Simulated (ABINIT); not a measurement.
## InRh: band structure with PBEsol

The system is InRh.

```
In Rh
1.0
     3.19600    0.00000    0.00000
     0.00000    3.19600    0.00000
     0.00000    0.00000    3.19600
In Rh
1 1
Direct
  0.50000 0.50000 0.50000
  0.00000 0.00000 0.00000
```

- Program: ABINIT 10.8.3 (patched build)
- Task: band structure
- Functional: PBEsol
- Potentials or basis: JTH PAW PBE v2.0
- Cutoff: 707 eV
- k mesh: 8 × 8 × 8
- Occupations: fermi-dirac, width 0.05 eV
- Spin: no spin polarisation
- Fine-grid cutoff: 1306.15 eV

The pressure is -1.6 GPa, the band gap on the k mesh is none (metal or under the smearing width) and the valence electrons inside the program's atomic spheres are In 11.33; Rh 14.95.

Levels at the corners of the path, in eV from the Fermi level:
```csv
point,band 12,band 13,band 14,band 15,band 16,band 17,band 18,band 19
Γ,-3.40,-1.23,-1.23,-1.23,4.52,4.52,4.52,10.89
X,-3.43,-2.65,-2.65,-1.35,0.03,10.14,10.73,10.73
M,-2.40,-2.40,-1.79,-1.79,-0.53,2.91,3.61,9.92
Γ,-3.40,-1.23,-1.23,-1.23,4.52,4.52,4.52,10.89
R,-4.82,-0.47,-0.47,0.21,4.26,4.26,4.26,5.66
X,-3.43,-2.65,-2.65,-1.35,0.03,10.14,10.73,10.73
```

It took 70 s on 1 thread of Arm Neoverse V1 (shared host), peak memory 0.12 GiB.

Caveat: the PAW data sets were made with another functional, which shifts forces and pressure a little; spin-orbit coupling is left out, which moves the levels of the heavy elements.
